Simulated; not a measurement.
**Relaxation: LuPt₃**

The command:

```bash
dft run input.yaml --threads 1 --pin off --max-ram 2560MiB --backend cpu --events-out ev --progress --plain --runs-dir out
```

The input file (plane waves):

```yaml
crystal:
  lattice:
    - [4.05134, 0.0, 0.0]
    - [0.0, 4.05134, 0.0]
    - [0.0, 0.0, 4.05134]
  atoms:
    - { symbol: Pt, position: [0.0, 0.5, 0.5] }
    - { symbol: Pt, position: [0.5, 0.0, 0.5] }
    - { symbol: Pt, position: [0.5, 0.5, 0.0] }
    - { symbol: Lu, position: [0.0, 0.0, 0.0] }
  symmetry: { tolerance: 0.0003 }
kpoints:
  mp_grid: { grid: [5, 5, 5], shift: [0, 0, 0] }
magnetization:
  spin_polarized: false
scf:
  occupations: { method: methfessel_paxton, width: 0.001 }
  convergence: { dr2_threshold: 1.0e-09 }
hamiltonian:
  pseudopotentials: { kind: paw }
  xc: revpbe
basis:
  ecutwfc: 420
output:
  forces: true
  stress: true
  eigenvalues: true
relax:
  max_steps: 40
  cell: {}
```

Origin of the cell: a database entry, scaled a little.

Output (shortened):

```
Warning: relax.cell: scf.convergence.dr2_threshold = 1e-9 eV is looser than the 4e-10 eV advised for a relaxation that steers and ends on the stress (1e-10 eV for each atom of the cell: 4). W […]
Pseudopotentials: kind: paw
Pseudopotential: Pt, paw, valence charge 18, recommended cutoff 420 eV (normal), Pt.paw
Pseudopotential: Lu, paw, valence charge 25, recommended cutoff 420 eV (normal), Lu.paw
Functional definition: revPBE
  exchange = pbe_x(kappa = kappa, mu = beta*pi^2/3)
  correlation = pbe_c(beta = beta)
Crystal: 4 atoms, lattice volume = 66.496 Å³
Basis set: ecut = 420 eV, 1309 PW (Γ), exchange–correlation on 60×60×60 points (8 copies of the dense FFT grid, shifted against one another)
Bands: 48, of which v1, the nominal top of the filled ones, is band 40 counted from 1 (39 counted from 0)
Symmetry: 48 space group operations
Space group: Pm-3m (ITA 221), of the structure as read, at distance tolerance 1.2e-3 Å
[… 7 lines left out …]
Initial density: superposition of atomic densities (neutral atoms: chi_scale 0, normalization atom), corrected by the library's trained network
Functional: x = revpbe(κ = 1.245, μ = 0.219515), c = pbe(β = 0.066725)
SCF iter   1: F=—  HF=-52343.688528 eV  Δρ=7.46e-3  dr2=3.33e-2
SCF iter   2: F=—  HF=-52343.682171 eV  S|Δr|=    0.00e0  Δρ=3.73e-3  dr2=8.33e-3  defer=28
SCF iter   3: F=—  HF=-52343.681150 eV  S|Δr|=    0.00e0  Δρ=7.43e-4  dr2=2.37e-4  defer=28
SCF iter   4: F=—  HF=-52343.681138 eV  S|Δr|=    0.00e0  Δρ=4.58e-4  dr2=1.49e-4  defer=28
SCF iter   5: F=—  HF=-52343.681093 eV  S|Δr|=    0.00e0  Δρ=9.66e-5  dr2=7.51e-6  defer=28
SCF iter   6: F=—  HF=-52343.681103 eV  S|Δr|=    0.00e0  Δρ=3.30e-5  dr2=4.28e-7  defer=28
SCF iter   7: F=—  HF=-52343.681100 eV  S|Δr|=    0.00e0  Δρ=9.80e-6  dr2=4.15e-8  defer=28
SCF iter   8: F=—  HF=-52343.681100 eV  S|Δr|=    0.00e0  Δρ=2.49e-6  dr2=4.67e-9  defer=28
SCF iter   9: F=—  HF=-52343.681100 eV  S|Δr|=    0.00e0  Δρ=1.34e-6  dr2=9.80e-10
SCF iter  10: F=-52343.681100 eV  HF=-52343.681100 eV  S|Δr|=    0.00e0  Δρ=1.16e-7  dr2=6.62e-12
relax step   1: F+E_penalty+E_count = -52343.681100 eV  Δ(F+E_penalty+E_count) = +0.000e0 eV  max|allowed force component| = 0.0 eV/Å  Δτ_max = 0.0000 Å  P = +7.963 GPa  Ω = 66.496 Å³  (10 SCF iters, accepted)
relax step   2: F+E_penalty+E_count = -52343.469660 eV  Δ(F+E_penalty+E_count) = +2.114e-1 eV  max|allowed force component| = 0.0 eV/Å  Δτ_max = 0.0000 Å  P = -12.339 GPa  Ω = 75.824 Å³  ener […]
relax step   3: F+E_penalty+E_count = -52343.744345 eV  Δ(F+E_penalty+E_count) = -6.325e-2 eV  max|allowed force component| = 0.0 eV/Å  Δτ_max = 0.0000 Å  P = -1.330 GPa  Ω = 69.867 Å³  energ […]
relax step   4: F+E_penalty+E_count = -52343.746877 eV  Δ(F+E_penalty+E_count) = -2.532e-3 eV  max|allowed force component| = 0.0 eV/Å  Δτ_max = 0.0000 Å  P = -0.110 GPa  Ω = 69.364 Å³  energ […]
relax step   5: F+E_penalty+E_count = -52343.746914 eV  Δ(F+E_penalty+E_count) = -3.754e-5 eV  max|allowed force component| = 0.0 eV/Å  Δτ_max = 0.0000 Å  P = -0.002 GPa  Ω = 69.320 Å³  energ […]
relax step   6: F+E_penalty+E_count = -52343.748352 eV  Δ(F+E_penalty+E_count) = -1.437e-3 eV  max|allowed force component| = 0.0 eV/Å  Δτ_max = 0.0000 Å  P = -0.010 GPa  Ω = 69.320 Å³  stress off target by 9.75e-3 GPa […]
SCF 6 converged in 6 iterations: F = -52343.748352 eV  dr2 = 1.94e-11
basis re-selected at this cell: Δ(F+E_penalty+E_count) = -1.437e-3 eV, ΔP = -0.008 GPa vs the last step (what re-selecting the basis moved, of the pressure what is left beyond the Pulay corre […]
SCF converged after 6 iterations
Stability not checked: this state was not tested for a lower state beside it, because cold or Methfessel-Paxton smearing, or corrected tetrahedra, fill the levels in a way that the test cannot read (fill_not_monotonic; […]
Free energy (F): -52343.748352 eV
Harris-Foulkes:  -52343.748352 eV  (|F-HF|=5.02e-10)
Internal energy: -52343.748334 eV  (E = F + TS)
E sigma→0 (E₀):  -52343.748347 eV
Entropy (-TS):   -0.000018 eV (-0.004 meV/atom)
Fermi energy:    20.642111 eV
--- Per-component energies (eV) ---
  E_band       = -315.972864
  E_kinetic    = 2336.182570
  E_local      = -10633.554014  (includes V_loc(G=0)·N_el)
  E_nonlocal   = 1172.833040
  E_hartree    = 4245.630020
  E_xc         = -1006.969261
  E_vxc        = -1169.966051  (∫ρ·V_xc dr)
  E_paw        = -35774.597834  (= ΣΔE_a)
  E_vpaw       = -512.729255  (= ΣTr[D̂ρ^β])
  E_aug_tail   = 0.000675  (compensation charges beyond the density's cutoff)
  E_ewald      = -12683.077565
  E_core_change = -0.195965  (= ΣΔE_core)
  E_smearing   = -0.000018  (= −TS)
  Σ components = -52343.748352   (vs F -52343.748352, Δ=0.00e0)
--- Forces (eV/Å), atoms counted from 1 ---
  atom   1  Pt     0.000000     0.000000     0.000000
  atom   2  Pt     0.000000    -0.000000     0.000000
  atom   3  Pt    -0.000000     0.000000     0.000000
  atom   4  Lu    -0.000000     0.000000     0.000000
  max |Σ_I F_I| component: 0.0 eV/Å
--- Stress (GPa, compression-positive) ---
       -0.009751      -0.000000      -0.000000
       -0.000000      -0.009751      -0.000000
       -0.000000      -0.000000      -0.009751
  P = ⅓ Tr σ = -0.0098 GPa (-0.098 kbar)
--- Relaxed structure (5 steps of the walk, 4 accepted, 1 SCFs on fresh bases) ---
  F+E_penalty+E_count = -52343.748352 eV   max|allowed force component| = 0.0 eV/Å   (the final SCF, on the basis selected at the relaxed cell)
  cell:  # Å, volume = 69.3199 Å³
    - [4.107895, 0.0, 0.0]
    - [0.0, 4.107895, 0.0]
    - [0.0, 0.0, 4.107895]
  atoms:
    - { symbol: Pt, position: [0.0, 0.5, 0.5] }
    - { symbol: Pt, position: [0.5, 0.0, 0.5] }
    - { symbol: Pt, position: [0.5, 0.5, 0.0] }
    - { symbol: Lu, position: [0.0, 0.0, 0.0] }
```

Caveats: forces of this functional can be a tenth off on datasets made under PBE; no moments, though an odd count or open d shells may carry them; no spin-orbit coupling, though heavy elements are present; the SCF threshold is looser than advised for a stress; the k mesh is coarse if the cell is a metal; the relaxation held the start's symmetry, so the end may be a saddle point.

The run took 20 s on 1 thread of Arm Neoverse V2 (shared host), peak memory 0.35 GiB, from the program's own first density.
